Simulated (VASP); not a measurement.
# AlP (F-43m) in VASP: further runs

Runs on AlP. Level: PBEsol. Tasks: single point.

Program: VASP 6.6.1. These are calculated values, not measurements. Logs are shortened: lines on timing, memory, paths and dates and some standing lists are left out, and cuts for length are marked.

**Experimental background.**

From a printed reference work, data compilation, for a bulk crystal of AlP at 4.2 K: band gap 2.505 eV (indirect).

The runs below are set against these values where they give the same quantity.

## 1. The cell of the first run

Symmetry: F-43m, No. 216, cubic system. The conventional cell has a = 5.375 Å, b = 5.375 Å, c = 5.375 Å, α = 90.00°, β = 90.00°, γ = 90.00°. P (site symmetry -43m) has 4 Al at 2.33 Å within 3.1 Å. Al (site symmetry -43m) has 4 P at 2.33 Å within 3.1 Å.

## 2. Single point, PBEsol

Contents of INCAR:

```
SYSTEM = AlP
ALGO = Normal
EDIFF = 1E-6
ENCUT = 500
GGA = PS
GGA_COMPAT = .FALSE.
ISIF = 2
ISMEAR = -1
LASPH = .TRUE.
LCHARG = .FALSE.
LREAL = .FALSE.
LWAVE = .FALSE.
NBANDS = 11
NELM = 120
PREC = Accurate
SIGMA = 0.05
```

Contents of KPOINTS:

```
k-points
0
G
  8 8 8
  0 0 0
```

Contents of POSCAR:

```
AlP
1.0
    0.0000000000      2.6874212515      2.6874212515
    2.6874212515      0.0000000000      2.6874212515
    2.6874212515      2.6874212515      0.0000000000
P Al
1 1
Direct
    0.7500000000      0.7500000000      0.7500000000
    0.0000000000      0.0000000000      0.0000000000
```

Potentials or basis: VASP PAW PBE potentials, release 64 (P, Al).

The run is started by

```console
cat potpaw_PBE.64/P/POTCAR potpaw_PBE.64/Al/POTCAR > POTCAR
mpirun -np 1 vasp_std > vasp.out
```

OUTCAR:

```text
SYSTEM = AlP
   EDIFF = 1E-6
   ENCUT = 500
   GGA = PS
   ISIF = 2
   ISMEAR = -1
   LASPH = .TRUE.
   LREAL = .FALSE.
   NELM = 120
   PREC = Accurate

 ion  position               nearest neighbor table
   1  0.750  0.750  0.750-   2 2.33   2 2.33   2 2.33   2 2.33
   2  0.000  0.000  0.000-   1 2.33   1 2.33   1 2.33   1 2.33

  LATTYP: Found a face centered cubic cell.
 ALAT       =     5.3748425030

  Lattice vectors:

 A1 = (   0.0000000000,   2.6874212515,   2.6874212515)
 A2 = (   2.6874212515,   0.0000000000,   2.6874212515)
 A3 = (   2.6874212515,   2.6874212515,   0.0000000000)

Analysis of symmetry for initial positions (statically):
=====================================================================
 Subroutine PRICEL returns:
 Original cell was already a primitive cell.

 Routine SETGRP: Setting up the symmetry group for a
 face centered cubic supercell.

 Subroutine GETGRP returns: Found 24 space group operations
 (whereof 24 operations were pure point group operations)
 out of a pool of 48 trial point group operations.

The static configuration has the point symmetry T_d .

Analysis of symmetry for dynamics (positions and initial velocities):
=====================================================================
 Subroutine PRICEL returns:
 Original cell was already a primitive cell.

 Routine SETGRP: Setting up the symmetry group for a
 face centered cubic supercell.

 Subroutine GETGRP returns: Found 24 space group operations
 (whereof 24 operations were pure point group operations)
 out of a pool of 48 trial point group operations.

The dynamic configuration has the point symmetry T_d .

 Subroutine INISYM returns: Found 24 space group operations
 (whereof 24 operations are pure point group operations),
 and found     1 'primitive' translations

----------------------------------------------------------------------------------------

                                     Primitive cell

  volume of cell :      38.8184

  direct lattice vectors                    reciprocal lattice vectors
     0.000000000  2.687421251  2.687421251    -0.186051963  0.186051963  0.186051963
     2.687421251  0.000000000  2.687421251     0.186051963 -0.186051963  0.186051963
     2.687421251  2.687421251  0.000000000     0.186051963  0.186051963 -0.186051963

  length of vectors
     3.800587582  3.800587582  3.800587582     0.322251453  0.322251453  0.322251453

  position of ions in fractional coordinates (direct lattice)
     0.750000000  0.750000000  0.750000000
     0.000000000  0.000000000  0.000000000

[... 84 lines left out ...]
   POTIM  = 0.5000    time-step for ionic-motion
   TEBEG  =    0.0;   TEEND  =   0.0 temperature during run
   PSTRESS=    0.0 pullay stress
   NELECT =       8.0000    total number of electrons
   NUPDOWN=      -1.0000    fix difference up-down
   EMIN   =  10.00;   EMAX   =-10.00  energy-range for DOS
   EFERMI =   0.00;   METHOD = LEGACY
   ISMEAR =    -1;   SIGMA  =   0.05  broadening in eV -4-tet -1-fermi 0-gaus
   EFERMI_NEDOS =   21; number of points for ismear=-14 and -15
   IALGO  =     38    algorithm
   IMIX   =      4    mixing-type and parameters
     AMIX     =   0.40;   BMIX     =  1.00
     AMIX_MAG =   1.60;   BMIX_MAG =  1.00
  volume/ion in A,a.u.               =      19.41       130.98
  Fermi-wavevector in a.u.,A,eV,Ry     =   0.966998  1.827362 12.722616  0.935086
  Thomas-Fermi vector in A             =   2.096847
   LORBIT       =      0    0 simple, 1 ext, 2 COOP (PROOUT), +10 PAW based schemes
   GGA     = PS    functional components
   LHFCALC =     F    Hartree Fock is set to
   AEXX    =    0.0000 exact exchange contribution
   IVDW    =     0    specifies the selected vdW correction
   LEPSILON=     F    determine dielectric tensor
   LRPA    =     F    only Hartree local field effects (RPA)
 non-spin polarized calculation
  energy-cutoff  :      500.00
  volume of cell :       38.82
 maximum number of plane-waves:       995
   NGX = 13   NGY = 13   NGZ = 13

 number of electron       7.9999999 magnetization

 Free energy of the ion-electron system (eV)
  ---------------------------------------------------
  ext. energy  EPLUGINS =         0.00000000
  ---------------------------------------------------
  free energy    TOTEN  =       -10.96210453 eV

  energy without entropy =      -10.96210449  energy(sigma->0) =      -10.96210451

 E-fermi :   5.6576     XC(G=0):  -9.5471

 val. band max:        4.9775223485   @ k =   0.0000   0.0000   0.0000
 cond. band min:       6.3189843522   @ k =   0.5000   0.5000   0.0000
 fundamental gap:      1.3414620037
 Fermi energy:         5.6576255029

 k-point     1 :       0.0000    0.0000    0.0000
  band No.  band energies     occupation
      1      -6.8291      2.00000
      2       4.9775      2.00000
      3       4.9775      2.00000
      4       4.9775      2.00000
      5       8.5815      0.00000
      6       9.5542      0.00000
      7       9.5542      0.00000
      8       9.5542      0.00000
      9      13.8336      0.00000
     10      13.8336      0.00000
     11      15.4135      0.00000
[... 309 lines left out ...]
 k-point    24 :      -0.3750    0.2500    0.1250
  band No.  band energies     occupation
      1      -4.6721      2.00000
      2      -0.4184      2.00000
      3       2.2386      2.00000
      4       3.3963      2.00000
      5       8.8777      0.00000
      6       9.5074      0.00000
      7      11.9660      0.00000
      8      12.7862      0.00000
      9      14.1299      0.00000
     10      16.5481      0.00000
     11      18.0099      0.00000

 [... further k-points ...]

------------------------ aborting loop because EDIFF is reached ----------------------------------------

  FORCE on cell =-STRESS in cart. coord.  units (eV):
  Direction    XX          YY          ZZ          XY          YZ          ZX
  --------------------------------------------------------------------------------------
  -------------------------------------------------------------------------------------
  Total        1.2528702      1.2528702      1.2528702      0.0000000     -0.0000000     -0.0000000
  in kB       51.7105807     51.7105807     51.7105807      0.0000000     -0.0000000     -0.0000000
  external PRESSURE =      51.7105807 kB  Pullay stress =       0.0000000 kB

 VOLUME and BASIS-vectors are now :
 -----------------------------------------------------------------------------
  energy-cutoff  :      500.00
  volume of cell :       38.82
      direct lattice vectors                 reciprocal lattice vectors
     0.000000000  2.687421251  2.687421251    -0.186051963  0.186051963  0.186051963
     2.687421251  0.000000000  2.687421251     0.186051963 -0.186051963  0.186051963
     2.687421251  2.687421251  0.000000000     0.186051963  0.186051963 -0.186051963

 POSITION                                       TOTAL-FORCE (eV/Angst)
 -----------------------------------------------------------------------------------
      4.03113      4.03113      4.03113        -0.000000     -0.000000     -0.000000
      0.00000      0.00000      0.00000         0.000000      0.000000      0.000000
 -----------------------------------------------------------------------------------
    total drift:                               -0.000000     -0.000000     -0.000000

  FREE ENERGIE OF THE ION-ELECTRON SYSTEM (eV)
  ---------------------------------------------------
  free  energy   TOTEN  =       -10.9621045256 eV

  energy  without entropy=      -10.9621044941  energy(sigma->0) =      -10.96210451
```

It used 4.5 s of CPU time on 1 thread of AMD EPYC 9R45 (Zen 5), with other jobs on the host.

What came out:

```
Free energy            : -10.9621 eV
Pressure               : 5.2 GPa
Band gap on the k mesh : 1.34 eV, indirect (least direct gap 3.56 eV)
```

Caveat: the PAW data sets were made with another functional, which shifts forces and pressure a little. A k mesh can miss the band edges.

## 3. Single point, PBEsol

This run uses another cell than the first one, of 18.60 Å³/atom, 0.958 times its volume.

Contents of INCAR:

```
SYSTEM = AlP
PREC     = Accurate       ! precision mode
ENCUT    = 500            ! plane-wave cutoff, eV
EDIFF    = 1E-6           ! SCF threshold, eV
ISMEAR   = -1             ! smearing method
SIGMA    = 0.05           ! smearing width, eV
LREAL    = .False.        ! projectors in reciprocal space
LASPH    = .True.         ! aspherical terms in the spheres
NELM     = 120            ! most SCF steps
ALGO     = Normal         ! electronic algorithm
ISIF     = 2              ! what is computed and relaxed
LWAVE    = .False.        ! write WAVECAR
LCHARG   = .True.         ! write CHGCAR
GGA      = PS             ! functional
LELF     = .True.         ! ELF
LVHAR    = .True.       
NBANDS   = 11             ! bands
GGA_COMPAT= .False.
```

Contents of KPOINTS:

```
regular mesh
0
Gamma
  8 8 8
  0 0 0
```

Contents of POSCAR:

```
AlP
1.0
    0.0000000000      2.6493709004      2.6493709004
    2.6493709004      0.0000000000      2.6493709004
    2.6493709004      2.6493709004      0.0000000000
P Al
1 1
Direct
    0.7500000000      0.7500000000      0.7500000000
    0.0000000000      0.0000000000      0.0000000000
```

Potentials or basis: VASP PAW PBE potentials, release 64 (P, Al).

The run is started by

```console
cat potpaw_PBE.64/P/POTCAR potpaw_PBE.64/Al/POTCAR > POTCAR
mpirun -np 1 vasp_std > vasp.out
```

It used 4.9 s of CPU time on 1 thread of AMD EPYC 9R45 (Zen 5) (shared host).

It converged, with:

```
Free energy            : -10.8850 eV
Pressure               : 10.2 GPa
Band gap on the k mesh : 1.25 eV, indirect (least direct gap 3.56 eV)
```

Levels at points of the mesh, in eV from the valence-band top:
```tsv
k point	band 1	band 2	band 3	band 4	band 5	band 6	band 7	band 8
(0.00, 0.00, 0.00)	-12.07	0.00	0.00	0.00	3.97	4.63	4.63	4.63
(0.50, 0.00, 0.00)	-10.14	-6.00	-0.82	-0.82	3.07	4.76	4.76	8.31
(0.50, 0.50, 0.00)	-9.37	-5.66	-2.31	-2.31	1.25	2.32	11.75	11.75
```

Caveat: the PAW data sets were made with another functional, which shifts forces and pressure a little.

## 4. Single point, PBEsol

This run uses another cell than the first one, of 20.45 Å³/atom, 1.054 times its volume.

Contents of INCAR:

```
SYSTEM = AlP
  PREC = Accurate
  ENCUT = 500
  EDIFF = 1E-6
  ISMEAR = -1
  SIGMA = 0.05
  LREAL = .FALSE.
  LASPH = .TRUE.
  NELM = 120
  ALGO = Normal
  ISIF = 2
  LWAVE = .FALSE.
  LCHARG = .TRUE.
  GGA = PS
  LELF = .TRUE.
  LVHAR = .TRUE.
  NBANDS = 11
  GGA_COMPAT = .FALSE.
```

Contents of KPOINTS:

```
regular mesh
0
G
  8 8 8
  0 0 0
```

Contents of POSCAR:

```
AlP
1.0
    0.0000000000      2.7346888513      2.7346888513
    2.7346888513      0.0000000000      2.7346888513
    2.7346888513      2.7346888513      0.0000000000
P Al
1 1
Direct
    0.7500000000      0.7500000000      0.7500000000
    0.0000000000      0.0000000000      0.0000000000
```

The run is started by

```console
cat potpaw_PBE.64/P/POTCAR potpaw_PBE.64/Al/POTCAR > POTCAR
mpirun -np 1 vasp_std > vasp.out
```

It used 5.1 s of CPU time on 1 thread of AMD EPYC 9R45 (Zen 5), on a shared host.

Results (log left out):

- Free energy: -10.9952 eV
- Pressure: 0.1 GPa
- Band gap on the k mesh: 1.45 eV, indirect (least direct gap 3.16 eV)

Levels at points of the mesh, in eV from the valence-band top:
| k point | band 2 | band 3 | band 4 | band 5 | band 6 | band 7 |
| --- | --- | --- | --- | --- | --- | --- |
| (0.00, 0.00, 0.00) | 0.00 | 0.00 | 0.00 | 3.16 | 4.50 | 4.50 |
| (0.50, 0.00, 0.00) | -5.56 | -0.76 | -0.76 | 2.71 | 4.75 | 4.75 |
| (0.50, 0.50, 0.00) | -5.32 | -2.11 | -2.11 | 1.45 | 2.37 | 10.95 |

Caveat: the PAW data sets were made with another functional, which shifts forces and pressure a little.

## 5. The runs side by side

```csv
cell,gap on the mesh (eV),pressure (GPa)
"a = 3.801 Å, angles 60.0°, 2 atoms",1.34,5.2
"a = 3.747 Å, angles 60.0°, 2 atoms",1.25,10.2
"a = 3.867 Å, angles 60.0°, 2 atoms",1.45,0.1
```

Alike in all rows: task single point; level PBEsol; potentials or basis VASP PAW PBE potentials, release 64 (P, Al); no spin polarisation; k mesh 8 × 8 × 8; cutoff (eV) 500; smearing fermi-dirac 0.05 eV.

Caveats: the PAW data sets were made with another functional, which shifts forces and pressure a little.

Total energies depend on the potentials used, so only differences within one code and one set of settings carry meaning.

## 6. How close it comes

Step 4. A measured gap of AlP is 2.505 eV (indirect; 4.2 K; a printed reference work, data compilation); the calculated 1.45 eV misses it by -1.06 eV. The value is that of PBEsol on a finite k mesh, which can miss the band edges, without temperature or zero-point motion. Semilocal functionals fall short of measured gaps as a rule.
